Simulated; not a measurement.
Migration of Li in ZnS

Computed with DFT PBE, scalar-relativistic, plane waves, PAW. Settings: 420 eV cutoff, 2×2×2 k-mesh, Gaussian smearing of 0.02 eV, no spin polarisation.

In a supercell of 16 host sites with charge +1, interstitial Li hops to an equivalent place, moving 3.85 Å between the relaxed ends. Climbing-image nudged elastic band at fixed cell with images 0 (start) to 6 (end), the path measured over all atoms, converged to 0.05 eV/Å; the order of the saddle wasn't checked, and the small cell leaves errors of about a tenth of an eV.

Command:

```bash
dft run input.yaml --threads 4 --pin off --max-ram 8192MiB --backend cpu --events-out ev --progress --plain --runs-dir out
```

Input:

```yaml
crystal:
  lattice:
    - [5.4423087469, 0.0, 5.4423087469]
    - [0.0, -5.4423087469, 5.4423087469]
    - [5.4423087469, -5.4423087469, 0.0]
  atoms:
    - { symbol: Zn, position: [0.5000221205, 1.0000234498, 2.44088e-05] }
    - { symbol: Zn, position: [0.4999778795, 0.5058510602, -2.44088e-05] }
    - { symbol: Zn, position: [0.0058801991, 0.9999765502, -4.9854e-05] }
    - { symbol: Zn, position: [-0.0038033157, 0.4962170928, 0.0170694409] }
    - { symbol: Zn, position: [0.4999463403, 0.9999704341, 0.5058915314] }
    - { symbol: Zn, position: [0.5171058051, 0.496203931, 0.4961804627] }
    - { symbol: Zn, position: [-0.0038655263, 1.0172426801, 0.4961314079] }
    - { symbol: Zn, position: [-0.0039861346, 0.4960660815, 0.4960042295] }
    - { symbol: S, position: [0.3743050445, 0.8743758503, 0.3785496341] }
    - { symbol: S, position: [0.3742311843, 0.3785226207, 0.3785158246] }
    - { symbol: S, position: [0.8784951198, 0.874290357, 0.3784964172] }
    - { symbol: S, position: [0.8762881506, 0.3764141592, 0.3762550783] }
    - { symbol: S, position: [0.3764767301, 0.87645932, 0.8764849146] }
    - { symbol: S, position: [0.3743422096, 0.3785597591, 0.8743254551] }
    - { symbol: S, position: [0.8785494671, 0.8743837813, 0.8742962128] }
    - { symbol: S, position: [0.8785191367, 0.378527239, 0.8742187279] }
    - { symbol: Li, position: [0.1262139972, 0.6263830823, 0.6261678886] }
total_charge: 1
basis:
  ecutwfc: 420
  xc_grid: 2
kpoints:
  mp_grid: { grid: [2, 2, 2], shift: [0.0, 0.0, 0.0] }
hamiltonian:
  xc: pbe
scf:
  occupations: { method: gaussian, width: 0.02 }
output:
  forces: true
neb:
  images: 5
  f_tol: 0.05
  max_iterations: 70
  order_check: false
  final_atoms:
    - { symbol: Zn, position: [0.4960042295, 0.9960138654, 0.0119158237] }
    - { symbol: Zn, position: [0.5058915314, 0.4999463403, -0.0058083058] }
    - { symbol: Zn, position: [-4.9854e-05, 1.0058801991, -0.0058068954] }
    - { symbol: Zn, position: [-2.44088e-05, 0.4999778795, -0.0058045309] }
    - { symbol: Zn, position: [0.4961314079, 0.9961344737, 0.4904914383] }
    - { symbol: Zn, position: [0.4961804627, 0.5171058051, 0.4905098012] }
    - { symbol: Zn, position: [0.0170694409, 0.9961966843, 0.490516782] }
    - { symbol: Zn, position: [2.44088e-05, 0.5000221205, 0.499930021] }
    - { symbol: S, position: [0.3762550783, 0.8762881506, 0.3710426119] }
    - { symbol: S, position: [0.3785496341, 0.3743050445, 0.372769471] }
    - { symbol: S, position: [0.8742962128, 0.8785494671, 0.3727705388] }
    - { symbol: S, position: [0.8743254551, 0.3743422096, 0.3727725762] }
    - { symbol: S, position: [0.3784964172, 0.8784951198, 0.8687181061] }
    - { symbol: S, position: [0.3785158246, 0.3742311843, 0.8687303705] }
    - { symbol: S, position: [0.8742187279, 0.8785191367, 0.8687348964] }
    - { symbol: S, position: [0.8764849146, 0.3764767301, 0.8705790353] }
    - { symbol: Li, position: [-0.3738321114, 1.1262139972, 0.6212350319] }
```

Course of the band:

| iteration | largest band force (eV/Å) | climbing image | energies over image 0 (eV) |
| --- | --- | --- | --- |
| 1 | 14.208 | none | 0.000 0.703 3.454 5.772 3.452 0.702 0.000 |
| 2 | 11.522 | none | 0.000 0.434 2.396 4.166 2.394 0.434 0.000 |
| 3 | 5.309 | none | 0.000 0.168 0.880 1.561 0.879 0.168 0.000 |
| 4 | 3.227 | none | 0.000 0.127 0.358 0.677 0.357 0.127 0.000 |
| 5 | 1.966 | none | 0.000 0.119 0.095 0.134 0.095 0.119 0.000 |
| 6 | 1.198 | none | 0.000 0.119 0.024 -0.179 0.024 0.119 0.000 |
| 7 | 0.618 | none | 0.000 0.121 0.005 -0.361 0.005 0.121 0.000 |
| 8 | 0.193 | 5 | 0.000 0.128 -0.038 -0.429 -0.038 0.128 0.000 |
| 9 | 0.180 | 5 | 0.000 0.121 0.006 -0.413 -0.142 0.149 0.000 |
| 10 | 0.061 | 5 | 0.000 0.120 0.010 -0.417 -0.160 0.148 0.000 |
| 11 | 0.019 | 5 | 0.000 0.120 0.009 -0.419 -0.155 0.148 0.000 |

Final band:

| image | path (Å) | E − E(0) (eV) | Li x (Å) | Li y (Å) | Li z (Å) | force on Li (eV/Å) |
| --- | --- | --- | --- | --- | --- | --- |
| 0 | 0.00 | 0.000 | 4.095 | -6.817 | 4.096 | 0.00 |
| 1 | 0.78 | 0.120 | 3.687 | -7.218 | 3.718 | 0.17 |
| 2 | 1.56 | 0.009 | 3.221 | -7.674 | 3.285 | 0.51 |
| 3 | 2.34 | -0.419 | 2.789 | -8.096 | 2.846 | 0.19 |
| 4 | 3.13 | -0.155 | 2.367 | -8.507 | 3.139 | 0.64 |
| 5 | 3.91 | 0.148 | 1.903 | -8.961 | 3.572 | 0.01 |
| 6 | 4.93 | 0.000 | 1.346 | -9.510 | 4.095 | 0.00 |

Barrier 0.15 eV. An image lies below the start, so the start isn't the lowest place along this path. The run took 5.4 min on 4 threads of Arm Neoverse V1 (shared host), peak memory 1.9 GiB.